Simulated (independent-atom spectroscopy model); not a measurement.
# SrYGa₃O₇: calculated X-ray and electron spectroscopy data

Density 4.854 g/cm³ (from a DFT-relaxed cell); formula mass 498 g/mol; mass fractions Sr 17.6 %, Y 17.9 %, Ga 42.0 %, O 22.5 %.

**Photoelectron survey.** Simulated survey. Each area is atoms × Dirac-Hartree-Slater cross section × dipole angular factor (unpolarised light) × TPP-2M mean free path, with flat transmission and tabulated elemental binding energies, so there are no chemical shifts. The TPP-2M gap parameter is set to 0, which shortens the paths if the solid is an insulator. At this photon energy non-dipole terms are ignored and TPP-2M is extrapolated. Listed are full shells bound by more than 14 eV, with kinetic energy above 150 eV and area above 1 % of the strongest (a doublet is listed only if both partners pass the cuts on binding and kinetic energy, and then whole if its stronger partner passes 1 %); Auger lines and the 2s levels of N, O and F are left out, and shallow levels are bands in real solids.

Conditions: photon energy 9251.7 eV, 60° between source and analyser.

Peaks as binding energy (eV) (assignment, relative intensity): 23.1 (Y 4p3/2, 1.2), 24.4 (Y 4p1/2, 0.68), 38.9 (Sr 4s, 1.7), 43.8 (Y 4s, 1.9), 100.0 (Ga 3p3/2, 7.9), 103.5 (Ga 3p1/2, 4.4), 159.5 (Ga 3s, 16.7), 270.0 (Sr 3p3/2, 8.1), 280.3 (Sr 3p1/2, 4.5), 298.8 (Y 3p3/2, 9.2), 310.6 (Y 3p1/2, 5.2), 358.7 (Sr 3s, 11.1), 392.0 (Y 3s, 12.1), 532.0 (O 1s, 20.7), 1116.4 (Ga 2p3/2, 54.3), 1143.2 (Ga 2p1/2, 29.8), 1299.0 (Ga 2s, 100.0), 1940.0 (Sr 2p3/2, 46.3), 2007.0 (Sr 2p1/2, 25.9), 2080.0 (Y 2p3/2, 51.7), 2156.0 (Y 2p1/2, 29.0), 2216.0 (Sr 2s, 54.3), 2373.0 (Y 2s, 57.2).

**Electron-excited X-ray lines.** Calculated thin-foil intensities (RBEB ionisation, xraylib yields and rates) for an ideal detector. Only a fixed set of main lines is modelled (Kα, Kβ; from Sc Lℓ, Lη, Lα, Lβ1-4,6,15, Lγ1-3; from Gd Mα and Mβ, which are rough), and Siegbahn partners within 80 eV are merged at their weighted mean. Lines under 0.5 % are left out.

Conditions: 200 keV beam, spectrum up to 20 keV.

Peaks as energy (keV) (assignment, relative intensity): 0.525 (O Kα1,2, 100.0), 0.957 (Ga Lℓ, 4.2), 0.984 (Ga Lη, 1.7), 1.098 (Ga Lα1,2, 80.1), 1.125 (Ga Lβ1, 36.5), 1.193 (Ga Lβ3,4, 4.5), 1.582 (Sr Lℓ, 1.2), 1.686 (Y Lℓ, 1.1), 1.806 (Sr Lα1,2, 29.1), 1.872 (Sr Lβ1, 12.5), 1.922 (Y Lα1,2, 28.8), 1.943 (Sr Lβ3,4, 1.7), 1.996 (Y Lβ1, 12.3), 2.068 (Y Lβ3,4, 1.8), 9.243 (Ga Kα1,2, 73.8), 10.263 (Ga Kβ1,3, 10.4), 14.142 (Sr Kα1,2, 17.0), 14.933 (Y Kα1,2, 16.1), 15.832 (Sr Kβ1,3, 2.7), 16.734 (Y Kβ1,3, 2.6).
